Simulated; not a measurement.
# CsH (Fm-3m): further runs, part 2 of 2

Earlier steps stand in the parts before.

## 10. Born charges and dielectric tensor, PBE

Input file input.yaml:

```yaml
crystal:
  lattice:
    - [0.0, 3.188, 3.188]
    - [3.188, 0.0, 3.188]
    - [3.188, 3.188, 0.0]
  atoms:
    - { symbol: Cs, position: [0.0, 0.0, 0.0] }
    - { symbol: H, position: [0.5, 0.5, 0.5] }
hamiltonian:
  xc: pbe
  pseudopotentials: { kind: paw }
kpoints:
  mp_grid: { grid: [6, 6, 6] }
scf:
  occupations: { method: fixed }
output:
  eigenvalues: true
dielectric:
  method: response
```

Potentials or basis: built-in PAW.

Command:

```console
dft run input.yaml --threads 2 --pin off --max-ram 5632MiB --backend cpu --events-out ev --progress --plain --runs-dir out
```

The program printed:

```text
Warning: RAYON_NUM_THREADS=2 ignored (pool sized by the plan → 2); use --threads N
Engine: dft, aarch64-unknown-linux-gnu
Pseudopotentials: kind: paw
Pseudopotential: Cs, paw, valence charge 9, recommended cutoff 420 eV (normal), Cs.paw
Pseudopotential: H, paw, valence charge 1, recommended cutoff 420 eV (normal), H.paw
Functional definition: PBE
  parameter kappa = 0.804
  parameter beta = 0.06672455060314922
  exchange = pbe_x(kappa = kappa, mu = beta*pi^2/3)
  correlation = pbe_c(beta = beta)
Crystal: 2 atoms, lattice volume = 64.801 Å³
Basis set: ecut = 420 eV, 1243 PW (Γ), exchange–correlation on 64×64×64 points (8 copies of the dense FFT grid, shifted against one another)
Bands: 9, of which v1, the nominal top of the filled ones, is band 5 counted from 1 (4 counted from 0)
Symmetry: 48 space group operations
k-points: 30 of 216 (irreducible under 8 space group operations, time reversal used)
Non-local potential: Cs, projectors of the file, l = 0: 3, l = 1: 2, l = 2: 2, l = 3: 2
Non-local potential: H, projectors of the file, l = 0: 2, l = 1: 1
PAW form: soft (Blöchl's): semilocal exchange-correlation on the pseudo side does not see the compensation charge
PAW one-centre angular grid: Cs, 194 points (default); XC on 64 Gauss nodes
PAW one-centre angular grid: H, 110 points (default); XC on 64 Gauss nodes
Initial density: superposition of atomic densities (neutral atoms: chi_scale 0, normalization atom), corrected by the library's trained network
Initial wavefunctions: pseudopotential atomic-orbital guess
Functional: x = pbe(κ = 0.804, μ = 0.2195149727645171), c = pbe(β = 0.06672455060314922)
SCF iter   1: F=—  HF=-5686.955629 eV  |F-HF|=—  |Δ(HF+E_count)|=         —  Δρ=4.14e-4  dr2=1.74e-4  ethr=1.77e-3  ⟨swp⟩=4.3  Hψ=1721  notcnv=0  defer=58
preconditioner: auto → none  [insulator: Δε(μ)=2.334 eV  Ē_g=11.467 eV  n_scr=14 (ndim 8)  ℏωp=13.0 eV  f_vac=0.018  ε∞_Penn≈2.3]
SCF iter   2: F=—  HF=-5686.955925 eV  |F-HF|=—  |Δ(HF+E_count)|=   2.96e-4  Δρ=1.91e-4  dr2=1.74e-5  ethr=1.74e-6  ⟨swp⟩=2.0  Hψ=696  notcnv=0  defer=56
SCF iter   3: F=—  HF=-5686.955949 eV  |F-HF|=—  |Δ(HF+E_count)|=   2.39e-5  Δρ=9.15e-5  dr2=3.42e-6  ethr=1.74e-7  ⟨swp⟩=1.8  Hψ=319  notcnv=0  defer=56
SCF iter   4: F=—  HF=-5686.955971 eV  |F-HF|=—  |Δ(HF+E_count)|=   2.19e-5  Δρ=2.26e-5  dr2=4.38e-7  ethr=3.42e-8  ⟨swp⟩=2.0  Hψ=446  notcnv=0  defer=56
SCF iter   5: F=—  HF=-5686.955971 eV  |F-HF|=—  |Δ(HF+E_count)|=   1.46e-7  Δρ=1.47e-5  dr2=1.77e-7  ethr=4.38e-9  ⟨swp⟩=1.2  Hψ=297  notcnv=0  defer=16
SCF iter   6: F=—  HF=-5686.955971 eV  |F-HF|=—  |Δ(HF+E_count)|=   4.51e-8  Δρ=4.23e-6  dr2=1.50e-8  ethr=1.77e-9  ⟨swp⟩=2.0  Hψ=301  notcnv=0  defer=16
SCF iter   7: F=—  HF=-5686.955971 eV  |F-HF|=—  |Δ(HF+E_count)|=   3.01e-9  Δρ=8.83e-7  dr2=6.70e-10  ethr=1.50e-10  ⟨swp⟩=2.8  Hψ=389  notcnv=0  defer=16
SCF iter   8: F=-5686.955971 eV  HF=-5686.955971 eV  |F-HF|=2.00e-11  |Δ(HF+E_count)|=  1.51e-10  Δρ=1.96e-7  dr2=3.18e-11  ethr=1.00e-12  ⟨swp⟩=5.1  Hψ=1310  notcnv=0
SCF 1 converged in 8 iterations: F = -5686.955971 eV  dr2 = 3.18e-11
NSCF: frozen V_eff on 2 k-points
DFPT response loops at Γ: preconditioner auto → none (the input reference at scf.mixing.eps_inf says where Resta's filter doesn't serve); β = 0.50; Broyden in place of MSR1
── the response to a field inside a basis, on 6×6×6 k-points: an SCF that follows is theirs, and a resumed run solves both again ──
Bands: 6, of which v1, the nominal top of the filled ones, is band 5 counted from 1 (4 counted from 0)
k-points: 28 of 216 (irreducible under 12 space group operations)
Initial density: handed on by an earlier stage of this run
Initial wavefunctions: pseudopotential atomic-orbital guess (no wavefunctions were taken with the density)
Eigensolver: Dense (28 Hₖ)
SCF iter   1: F=—  HF=-5686.955813 eV  |F-HF|=—  |Δ(HF+E_count)|=         —  Δρ=1.50e-4  dr2=2.51e-6  ethr=1.00e-1
preconditioner: auto → none  [insulator: Δε(μ)=2.571 eV  Ē_g=9.794 eV  n_scr=14 (ndim 8)  ℏωp=13.0 eV  f_vac=0.019  ε∞_Penn≈2.8]
SCF iter   2: F=—  HF=-5686.955817 eV  |F-HF|=—  |Δ(HF+E_count)|=   3.80e-6  Δρ=7.46e-5  dr2=5.93e-7  ethr=2.51e-8
SCF iter   3: F=-5686.955818 eV  HF=-5686.955818 eV  |F-HF|=7.47e-10  |Δ(HF+E_count)|=   1.50e-6  Δρ=7.71e-6  dr2=1.60e-8  ethr=5.93e-9
SCF 1 converged in 3 iterations: F = -5686.955818 eV  dr2 = 1.60e-8
DFPT response loops at Γ: mixed as the last ones told, above
SCF converged after 8 iterations
Free energy (F): -5686.955971 eV
Harris-Foulkes:  -5686.955971 eV  (|F-HF|=2.00e-11)
Internal energy: -5686.955971 eV  (E = F + TS)
E sigma→0 (E₀):  -5686.955971 eV
Fermi energy:    3.282235 eV
--- Per-component energies (eV) ---
  E_band       = -60.421987
  E_kinetic    = 155.419467
  E_local      = -265.260348  (includes V_loc(G=0)·N_el)
  E_nonlocal   = 31.407278
  E_hartree    = 88.754380
  E_xc         = -183.468180
  E_vxc        = -138.256924  (∫ρ·V_xc dr)
  E_paw        = -5067.122743  (= ΣΔE_a)
  E_vpaw       = -21.239054  (= ΣTr[D̂ρ^β])
  E_aug_tail   = -0.001096  (compensation charges beyond the density's cutoff)
  E_ewald      = -446.684729
  E_smearing   = -0.000000  (= −TS)
  E_closure    = -0.000000  (closes the sum)
  Σ components = -5686.955971   (vs F -5686.955971, Δ=0.00e0)
--- Band table (eV; the first three rows and the last of 30) ---
  k-point 0: bands = ["-18.1292", "-4.5958", "-4.5958", "-4.5958", "1.5933", "8.5223", "8.5223", "8.5223", "9.1769"]
  k-point 1: bands = ["-18.1102", "-4.8279", "-4.6193", "-4.6193", "1.9912", "7.6678", "8.6613", "8.6613", "9.0045"]
  k-point 2: bands = ["-18.0717", "-5.2381", "-4.6653", "-4.6653", "2.8040", "6.2791", "8.3192", "8.3192", "9.6072"]
  k-point 29: bands = ["-18.0274", "-5.1975", "-4.9802", "-4.8970", "2.4531", "6.9834", "8.1609", "8.9217", "11.5570"]
--- Dielectric response (ions clamped): 3 representative field directions + reference, inside a basis on a mesh of 216 k-points (Σ response iterations 15) ---
  ε∞ (high-frequency dielectric tensor):
        3.063277     0.000000    -0.000000
        0.000000     3.063277     0.000000
       -0.000000     0.000000     3.063277
  Born effective charges Z* (e; rows j = field, columns β = displacement):
    site 0:
         1.12944    0.00000   -0.00000
         0.00000    1.12944    0.00000
        -0.00000   -0.00000    1.12944
    site 1:
        -1.12944   -0.00000    0.00000
        -0.00000   -1.12944   -0.00000
         0.00000    0.00000   -1.12944
  Z* charge neutrality: 5.350e-4 e pre-enforcement
  solved inside a basis spanned on kpoints, on 6×6×6 k-points, its susceptibility summed on 10×10×10: ε∞ is read to err by 6.5e-3, Z* by 9.8e-3 e (field_mesh: kpoints solves on kpoints); Z* is corrected for what the basis lacks
```

Run time: 8.6 s. Hardware: 2 threads of Arm Neoverse V2, shared host; peak memory 0.37 GiB.

Results:

```yaml
Free_energy: -5686.9560 eV
Band_gap_on_the_k_mesh: 2.33 eV, direct
Electronic_dielectric_tensor_diagonal: 3.06
Born_charges_mean_of_the_diagonal: Cs +1.13; H -1.13 e
```

Electronic dielectric tensor:
```
3.06 0.00 0.00
0.00 3.06 0.00
0.00 0.00 3.06
```

Born effective charge tensors (e):
atom 1, Cs
```
1.13 0.00 0.00
0.00 1.13 0.00
0.00 0.00 1.13
```
atom 2, H
```
-1.13  0.00  0.00
 0.00 -1.13  0.00
 0.00  0.00 -1.13
```

Caveat: spin-orbit coupling is left out, which moves the levels of the heavy elements.
